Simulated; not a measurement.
# CuI: quadrupole couplings from first principles

```xyz
4
Lattice="4.3100 0.0000 0.0000 -2.1550 3.7326 0.0000 0.0000 0.0000 7.0900" Properties=species:S:1:pos:R:3 pbc="T T T"
Cu    0.0000    2.4884    0.0000
Cu    2.1550    1.2442    3.5450
I     0.0000    2.4884    2.7296
I     2.1550    1.2442    6.2747
```

Atoms are numbered in the order listed.

The cell comes from COD entry 9008867, which wasn't checked; take it as a given geometry.

Levels of theory: DFT, LDA, all-electron PAW with datasets made for the crystal, scalar-relativistic; DFT, LDA, PAW with the program's default frozen-core files, scalar-relativistic.

For the crystal-made all-electron datasets (AE datasets): a Γ-centred 10×10×5 k mesh, Fermi–Dirac smearing of 0.05 eV, cutoff 220 eV (chosen by the program for this cell), no spin polarisation. PAW takes a cutoff of 420 eV at this cell (files made with PBE, cores remade for this functional). The runs share mesh, smearing and spin set-up.

Spin–orbit coupling is left out, which moves gradients at and beside heavy atoms by some per cent and at worst by a factor of two.

Vzz is the principal value of largest size of the traceless field-gradient tensor, in 10²¹ V/m², and η = (Vxx − Vyy)/Vzz with |Vzz| ≥ |Vyy| ≥ |Vxx|.

| site | site symmetry | Vzz (η), AE datasets | Vzz (η), PAW |
| --- | --- | --- | --- |
| Cu1 | 3m. | 0.73 (η = 0.00) | 0.75 (η = 0.00) |
| I3 | 3m. | -2.95 (η = 0.00) | -2.93 (η = 0.00) |

The Cartesian tensor at I3 from AE datasets, in 10²¹ V/m²:

```
 1.48  0.00  0.00
 0.00  1.48  0.00
 0.00  0.00 -2.95
```

(1) Taking Q(I-127) = -0.696 b, what quadrupole coupling constant follows at I3 from AE datasets?

(2) Taking Q(Cu-63) = -0.22 b, what quadrupole coupling constant follows at Cu1 from AE datasets?

Answers

(1) Cq = eQVzz/h = 24.180 MHz × -0.696 × (-2.95) = 49.6 MHz.

(2) Cq = eQVzz/h = 24.180 MHz × -0.22 × (0.73) = -3.88 MHz.

Of two timed runs behind this (inputs of 4 atoms), the shorter needed 74 s of wall time and the longer 80 s, on one thread of Arm Neoverse V2. Launch command: `dft run input.yaml --threads 1 --pin off --max-ram 4096MiB --backend cpu --events-out ev --progress --plain --runs-dir out`. The hosts were shared with other jobs. The program was a development build.
